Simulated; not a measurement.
# PbCl₂ — field gradients at the nuclei

The cell is a computed structure from the Materials Project (it need not be an observed phase), ions relaxed with PBE at fixed cell.

```cif
data_PbCl2
_symmetry_space_group_name_H-M 'P2_1/c'
_symmetry_Int_Tables_number 14
_cell_length_a 10.0690
_cell_length_b 4.2440
_cell_length_c 15.6256
_cell_angle_alpha 90.000
_cell_angle_beta 90.179
_cell_angle_gamma 90.000
loop_
_atom_site_label
_atom_site_type_symbol
_atom_site_symmetry_multiplicity
_atom_site_Wyckoff_symbol
_atom_site_fract_x
_atom_site_fract_y
_atom_site_fract_z
Pb1 Pb 4 e 0.3403 0.2657 0.6663
Pb2 Pb 4 e 0.8411 0.7520 0.0840
Cl9 Cl 4 e 0.6964 0.2529 0.4959
Cl10 Cl 4 e 0.8043 0.2417 0.2457
Cl14 Cl 4 e 0.9506 0.7490 0.4142
Cl16 Cl 4 e 0.4510 0.2603 0.8360
```

One atom of each set is listed.

Method: Kohn–Sham DFT, PBE, plane waves and PAW, scalar-relativistic, 420 eV cutoff, Γ-centred 3×7×2 k-points, Fermi–Dirac smearing 0.01 eV.

Conventions: |V_zz| ≥ |V_yy| ≥ |V_xx|, η = (V_xx − V_yy)/V_zz, C_Q = eQV_zz/h.

Cl-37: I = 3/2, Q = -63.93 mb. Quadrupole moments are those of Pyykkö's year-2017 table.

```
site  atoms          first shell  V_zz (10²¹ V/m²)     η  C_Q (MHz)
 Pb1      4  8 Cl at 2.87–3.38 Å              4.53  0.41          –
 Pb2      4  8 Cl at 2.88–3.35 Å              4.52  0.63          –
 Cl9      4  4 Pb at 2.90–3.38 Å             -9.18  0.20       14.2
Cl10      4  4 Pb at 2.90–3.35 Å             -9.17  0.23       14.2
Cl14      4  4 Pb at 2.88–3.19 Å              3.64  0.13      -5.63
Cl16      4  4 Pb at 2.87–3.20 Å              3.63  0.15      -5.62
```

Pb has no stable isotope with a ground-state quadrupole moment in the table, so no C_Q is given.

Spin–orbit coupling is left out, which by the program's warning shifts gradients at and beside Pb by some per cent, and by up to a factor of two.

Run time: the run behind this (24 atoms in its input) took 3 min of wall time on 4 threads of Arm Neoverse N1, with a peak memory of 2.7 GiB. The command was `dft run input.yaml --threads 4 --pin off --max-ram 8192MiB --backend cpu --events-out ev --progress --plain --runs-dir out`. The host was shared, so the time is rough. The program was a development build.
